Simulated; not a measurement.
# How CuI (P6_3mc) stiffens under pressure

```yaml
crystal:
  lattice:
    - [4.24580, 0.00000, 0.00000]
    - [-2.12290, 3.67697, 0.00000]
    - [0.00000, 0.00000, 7.00131]
  atoms:
    - { symbol: Cu, position: [0.33333, 0.66667, 0.00652] }
    - { symbol: Cu, position: [0.66667, 0.33333, 0.50652] }
    - { symbol: I, position: [0.33333, 0.66667, 0.37848] }
    - { symbol: I, position: [0.66667, 0.33333, 0.87848] }
```

This is the zero-pressure cell. At each pressure cell and atoms are relaxed in this structure, and the constants are slopes of the stress at strains of ±0.005 with relaxed ions (the coefficients that govern stability under load). Level: r²SCAN, PAW on the program's default frozen-core files (fitted under PBE), scalar-relativistic; k mesh 6×6×4, strains of ±0.005, fixed occupations, cutoff 500 eV. P is the pressure of the relaxed cell, less that of this one.

```tsv
P (GPa)	V/V₀	C11 (GPa)	C12 (GPa)	C13 (GPa)	C33 (GPa)	C44 (GPa)
0.00	1.0000	65.0	35.1	27.7	80.6	13.0
0.99	?	?	?	?	?	?
1.99	0.9597	74.6	45.1	37.4	92.6	12.7
3.98	0.9273	83.3	54.8	46.9	103.7	12.2
6.97	0.8882	95.5	68.9	61.0	119.3	11.2
9.97	0.8567	106.7	82.6	74.9	134.1	10.0
```

Question: Does the bulk modulus from the constants agree with the pressure-volume curve?

Answer: A third-order Birch-Murnaghan fit to the volumes shown (F against f, f = [(V₀/V)^(2/3) − 1]/2) gives B₀ = 43.5 GPa and B′ = 5.1. Its −V dP/dV stands beside the Reuss value 1/ΣS_ij (i, j ≤ 3):

```csv
P (GPa),from P(V),from the constants
0.00,43.5,43.4
1.99,53.3,53.4
3.98,62.8,62.8
6.97,76.6,76.5
9.97,89.9,89.7
```

Question: What are the pressure derivatives at zero pressure?

Answer: Slopes at V₀ of quadratic fits in −ln(V/V₀) through the first four rows shown, divided by B₀: dC11/dP = 5.0, dC12/dP = 5.1, dC13/dP = 4.8, dC33/dP = 6.3, dC44/dP = -0.1. The mean slopes up to 4.0 GPa are 4.6, 5.0, 4.8, 5.8, -0.2; curvature and scatter of the constants part the two.

Question: Fill the row at 0.99 GPa.

Answer: Cubic fits in −ln(V/V₀) through all rows shown give C11 = 69.9, C12 = 40.2, C13 = 32.6, C33 = 86.7, C44 = 12.9 GPa. Computed: V/V₀ = 0.9786, C11 (GPa) = 69.9, C12 (GPa) = 40.1, C13 (GPa) = 32.6, C33 (GPa) = 86.7, C44 (GPa) = 12.9.

Question: Does a shear stiffness soften?

Answer: C44 goes from 13.0 to 10.0 GPa; (C11 − C12)/2 goes from 15.0 to 12.0 GPa. C44 and (C11 − C12)/2 soften under pressure, though the lattice stays mechanically stable over this range.

Caveats: no other phase was computed; many crystals of this kind change structure within this range, and rows or crossings beyond such a change describe a metastable lattice; frozen-core PAW files fitted under PBE, their cores solved anew for the functional of the run; constants at zero field, no piezoelectric stiffening; phonons weren't checked at these pressures.

Wall time of the runs with 4 atoms in the input: r2SCAN relaxation (6 runs), 36 s to 2.4 min each; r2SCAN elastic-constant run (6 runs), 7.1 to 7.5 min each. They ran on one thread of Intel Xeon 6975P-C (Granite Rapids). Launch command: `dft run input.yaml --threads 1 --pin off --max-ram 3072MiB --backend cpu --events-out ev --progress --plain --runs-dir out`. Each time covers all that its run computed. The hosts were shared, so the times are rough. The program was a development build.
